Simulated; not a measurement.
(100) slab cut from the bulk of HfS, P-6m2 (No. 187); the slab's formula is HfS:

```yaml
crystal:
  lattice:
    - [3.35843, 0.00000, 0.00000]
    - [0.00000, 3.40749, 0.00000]
    - [0.00000, 0.00000, 24.69494]
  atoms:
    - { symbol: S, position: [0.00000, 0.50000, 0.30371] }
    - { symbol: Hf, position: [0.50000, 0.00000, 0.34296] }
    - { symbol: S, position: [0.50000, 0.50000, 0.42148] }
    - { symbol: Hf, position: [0.00000, 0.00000, 0.46074] }
    - { symbol: S, position: [0.00000, 0.50000, 0.53926] }
    - { symbol: Hf, position: [0.50000, 0.00000, 0.57852] }
    - { symbol: S, position: [0.50000, 0.50000, 0.65704] }
    - { symbol: Hf, position: [0.00000, 0.00000, 0.69629] }
```

The calculation used an electronic-structure code, DFT PBEsol, scalar-relativistic, plane waves, PAW. Plane waves to 420 eV, a k mesh through Γ of 10×10×1 on the computed 8-atom cell and Gaussian smearing (0.10 eV); no spin polarisation. A dipole correction removes the field between periodic images along c.

(1) What forces act on the atoms?

Spin–orbit coupling is left out, which can shift energies with elements as heavy as these.

## Answers

(1)
```json
{"atom": "S1", "Fx (eV/Å)": "0.000", "Fy (eV/Å)": "0.000", "Fz (eV/Å)": "-0.190"}
{"atom": "Hf2", "Fx (eV/Å)": "0.000", "Fy (eV/Å)": "0.000", "Fz (eV/Å)": "0.234"}
{"atom": "S3", "Fx (eV/Å)": "0.000", "Fy (eV/Å)": "0.000", "Fz (eV/Å)": "-0.005"}
{"atom": "Hf4", "Fx (eV/Å)": "0.000", "Fy (eV/Å)": "0.000", "Fz (eV/Å)": "-0.167"}
{"atom": "S5", "Fx (eV/Å)": "0.000", "Fy (eV/Å)": "0.000", "Fz (eV/Å)": "-0.092"}
{"atom": "Hf6", "Fx (eV/Å)": "0.000", "Fy (eV/Å)": "0.000", "Fz (eV/Å)": "0.335"}
{"atom": "S7", "Fx (eV/Å)": "0.000", "Fy (eV/Å)": "0.000", "Fz (eV/Å)": "-0.059"}
{"atom": "Hf8", "Fx (eV/Å)": "0.000", "Fy (eV/Å)": "0.000", "Fz (eV/Å)": "-0.055"}
```

Cost: 1 run of about 2 core-minutes, on Oxide Virtual Turin-like Processor (Zen 5) (shared hosts).